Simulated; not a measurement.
# Zr2Se: a trial structure relaxed, part 3 of 3

Where does Zr2Se go from the start given, structure listed in a database for this formula (Pnnm, No. 58)?

DFT PBE, scalar-relativistic, plane waves, PAW. The steps go on from the part before.

### Step 4. Variant: mp_grid.grid [3, 3, 7]

File input.yaml:

```yaml
crystal:
  lattice:
    - [12.6986820119, 0.0, 0.0]
    - [0.0, 15.8610296917, 0.0]
    - [0.0, 0.0, 3.6329162987]
  atoms:
    - { symbol: Zr, position: [0.8501959111, 0.9763882046, 0.0] }
    - { symbol: Zr, position: [0.1498040889, 0.0236117954, 0.0] }
    - { symbol: Zr, position: [0.3501959111, 0.5236117954, 0.5] }
    - { symbol: Zr, position: [0.6498040889, 0.4763882046, 0.5] }
    - { symbol: Zr, position: [0.9225800434, 0.7471796711, 0.0] }
    - { symbol: Zr, position: [0.0774199566, 0.2528203289, 0.0] }
    - { symbol: Zr, position: [0.4225800434, 0.7528203289, 0.5] }
    - { symbol: Zr, position: [0.5774199566, 0.2471796711, 0.5] }
    - { symbol: Zr, position: [0.4162819691, 0.919506582, 0.0] }
    - { symbol: Zr, position: [0.5837180309, 0.080493418, 0.0] }
    - { symbol: Zr, position: [0.9162819691, 0.580493418, 0.5] }
    - { symbol: Zr, position: [0.0837180309, 0.419506582, 0.5] }
    - { symbol: Zr, position: [0.532166008, 0.6100469681, 0.0] }
    - { symbol: Zr, position: [0.467833992, 0.3899530319, 0.0] }
    - { symbol: Zr, position: [0.032166008, 0.8899530319, 0.5] }
    - { symbol: Zr, position: [0.967833992, 0.1100469681, 0.5] }
    - { symbol: Zr, position: [0.1990973859, 0.7965217989, 0.0] }
    - { symbol: Zr, position: [0.8009026141, 0.2034782011, 0.0] }
    - { symbol: Zr, position: [0.6990973859, 0.7034782011, 0.5] }
    - { symbol: Zr, position: [0.3009026141, 0.2965217989, 0.5] }
    - { symbol: Zr, position: [0.1226235395, 0.5758841675, 0.0] }
    - { symbol: Zr, position: [0.8773764605, 0.4241158325, 0.0] }
    - { symbol: Zr, position: [0.6226235395, 0.9241158325, 0.5] }
    - { symbol: Zr, position: [0.3773764605, 0.0758841675, 0.5] }
    - { symbol: Se, position: [0.5787985023, 0.7933856544, 0.0] }
    - { symbol: Se, position: [0.4212014977, 0.2066143456, 0.0] }
    - { symbol: Se, position: [0.0787985023, 0.7066143456, 0.5] }
    - { symbol: Se, position: [0.9212014977, 0.2933856544, 0.5] }
    - { symbol: Se, position: [0.7540454858, 0.5804048813, 0.0] }
    - { symbol: Se, position: [0.2459545142, 0.4195951187, 0.0] }
    - { symbol: Se, position: [0.2540454858, 0.9195951187, 0.5] }
    - { symbol: Se, position: [0.7459545142, 0.0804048813, 0.5] }
    - { symbol: Se, position: [0.3168701799, 0.6515877834, 0.0] }
    - { symbol: Se, position: [0.6831298201, 0.3484122166, 0.0] }
    - { symbol: Se, position: [0.8168701799, 0.8484122166, 0.5] }
    - { symbol: Se, position: [0.1831298201, 0.1515877834, 0.5] }
basis:
  ecutwfc: 420
kpoints:
  mp_grid: { grid: [3, 3, 7] }
hamiltonian:
  xc: pbe
scf:
  occupations: { method: gaussian, width: 0.1 }
output:
  forces: true
  eigenvalues: true
  stress: true
```

Started as:

```bash
> dft run input.yaml --threads 8 --pin off --max-ram 20480MiB --backend cpu --events-out ev --progress --plain --runs-dir out
```

Standard output, shortened:

```text
Warning: RAYON_NUM_THREADS=8 ignored (pool sized by the plan → 8); use --threads N
[...]
Pseudopotentials: kind: paw
Pseudopotential: Zr, paw, valence charge 12, recommended cutoff 420 eV (normal), Zr.paw
Pseudopotential: Se, paw, valence charge 16, recommended cutoff 420 eV (normal), Se.paw
Functional definition: PBE
[...]
Crystal: 36 atoms, lattice volume = 731.721 Å³
[...]
  atom   5  Zr     0.00117438     0.00423259     0.00000000
  atom   6  Zr    -0.00117438    -0.00423259     0.00000000
  atom   7  Zr     0.00117438    -0.00423259     0.00000000
  atom   8  Zr    -0.00117438     0.00423259     0.00000000
[...]
--- Stress (GPa, compression-positive) ---
        0.094474       0.000000       0.000000
        0.000000       0.011852       0.000000
        0.000000       0.000000      -0.077421
  P = ⅓ Tr σ = 0.0096 GPa (0.096 kbar)
--- Band table (eV; the first three rows and the last of 16) ---
[...]
```

Wall time 52 s (8 threads of Arm Neoverse V1, shared host); peak memory 8.6 GiB.

| run | ending | energy change | pressure (GPa) | gap (eV) | force (eV/Å) | cycles | time |
| --- | --- | --- | --- | --- | --- | --- | --- |
| step 3 | converged | 0 | 0.0 | 0.00 | 0.00 | - | 18 min |
| variant | converged | +0.4 meV/atom | 0.0 | 0.00 | 0.03 | 9 | 52 s |

Changing the k-point mesh moves the energy by +0.4 meV/atom, and the largest force goes from 0.00 to 0.03 eV/Å. Sampling errors of the energy have no fixed sign.

### Step 5. Results

The summary covers parts 1 to 3. Changes of volume or cell count from the first structure of part 1.

Formation energies count from the elements, computed with the same settings in runs not shown here.

| quantity | value |
| --- | --- |
| cell | a = 12.699 Å, b = 15.861 Å, c = 3.633 Å, α = 90.00°, β = 90.00°, γ = 90.00° |
| space group | Pnnm (No. 58) |
| volume | 20.33 Å³/atom |
| gap on the mesh | none (metal) |
| formation energy from the elements | -0.946 eV/atom |

What this shows: The space group stayed Pnnm, and from the first guess the volume went from 20.28 to 20.33 Å³/atom. With -0.95 eV/atom it lies under the elements, which doesn't yet make it stable against other compounds of them.
